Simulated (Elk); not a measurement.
## GaAs under changes of volume

One of the cells (19.367 Å³/atom); the others are scaled copies at fixed shape and fractional positions:

```xyz
2
Lattice="-2.4781 2.6317 1.4848 2.4781 -2.6317 1.4848 2.4781 2.6317 -1.4848" Properties=species:S:1:pos:R:3 pbc="T T T"
As    0.0000    0.0000    2.8284
Ga    0.0000    2.6317    0.3031
```

Measurements of this composition are mostly on another form, of space group No. 216.

```yaml
Program: Elk 11.2.3 (patched build)
Functional: LDA
Potentials_or_basis: APW+lo converged
rgkmax: 10
k_mesh: 10 × 10 × 10
Occupations: fermi-dirac, width 0.05 eV
Spin: no spin polarisation
```

```tsv
volume (Å³/atom)	energy over the lowest point (meV/atom)	largest force (eV/Å)
18.205	0.00	0.022
18.592	5.67	0.024
18.979	14.67	0.026
19.367	26.67	0.028
19.754	?	?
20.141	58.30	0.031
```

**Question.** What does the run at 19.754 Å³/atom give?

**Answer.** Energy over the lowest point 41.32 meV/atom; largest force 0.030 eV/Å.

Worked out: A Birch-Murnaghan fit of order 3 (a polynomial in V^(-2/3)) to the other rows has its minimum at 17.82 Å³/atom, just outside them, with B0 = V·E''(V) = 79 GPa and B' = 4.2 at fixed shape and positions, which overstates the stiffness. It gives 41.30 meV/atom at 19.754 Å³/atom, against the run's 41.32.

Energies are extrapolated to zero smearing.

Caveats: some core charge leaks from the spheres.

Time and hardware: 6 timed runs behind this (LDA equation of state; inputs of 2 atoms) needed 12 to 14 min of wall time each (median 13 min), on 2 threads of Arm Neoverse V2. Launch command: `OMP_NUM_THREADS=2 elk`. The hosts were shared, so the times are rough.
